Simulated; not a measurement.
Runs of the program on MnCuO2 (Crednerite). The structure is monoclinic, space group C2/m (No. 12). Conventional cell: a = 5.530 Å, b = 2.884 Å, c = 5.898 Å, α = 90.00°, β = 104.60°, γ = 90.00°. Cu (site symmetry 2/m) is surrounded by 2 O at 2.04 Å. Mn (site symmetry 2/m) is surrounded by 4 O at 1.79 Å. Around O (site symmetry m) lie 2 Mn at 1.79 Å and 1 Cu at 2.04 Å.

| task | level | cutoff (eV) | basis error allowed | pressure (GPa) | moment (μB) | largest force (eV/Å) |
| --- | --- | --- | --- | --- | --- | --- |
| band structure | LDA | 474 | 0.002 eV/atom | 6.7 | 3.58 | (a) |
| band structure | r2SCAN | 474 | 0.002 eV/atom | 18.7 | (b) | 6.89 |
| single point | PBEsol | 512 | 0.001 eV/atom | 14.0 | 3.78 | 5.98 |
| band structure | PBEsol | 474 | 0.002 eV/atom | 14.0 | 3.78 | 5.98 |

Alike in all rows: potentials or basis all-electron LAPW, scalar-relativistic; spin collinear, ferromagnetic start; cell as given; k mesh 10 × 10 × 5; smearing fermi-dirac 0.05 eV.

Question: Estimate the missing entries.

Answer: (a) 5.61; (b) 3.98.

Caveats: the cell's inner coordinates are idealised or old, which leaves forces on the atoms; only a ferromagnetic start was run, and an antiferromagnetic order may lie lower in energy.

Not every run made on this cell is shown here.

Wall time of the runs with 4 atoms in the input: PBEsol single point, 46 s; PBEsol band structure, 91 s; LDA band structure, 93 s; r2SCAN band structure, 1.8 min. They ran on 4 threads of Arm Neoverse V2 or Intel Xeon 6975P-C (Granite Rapids). The times give a sense of scale, and aren't a controlled comparison. The hosts were shared, so the times are rough. The program was a development build.
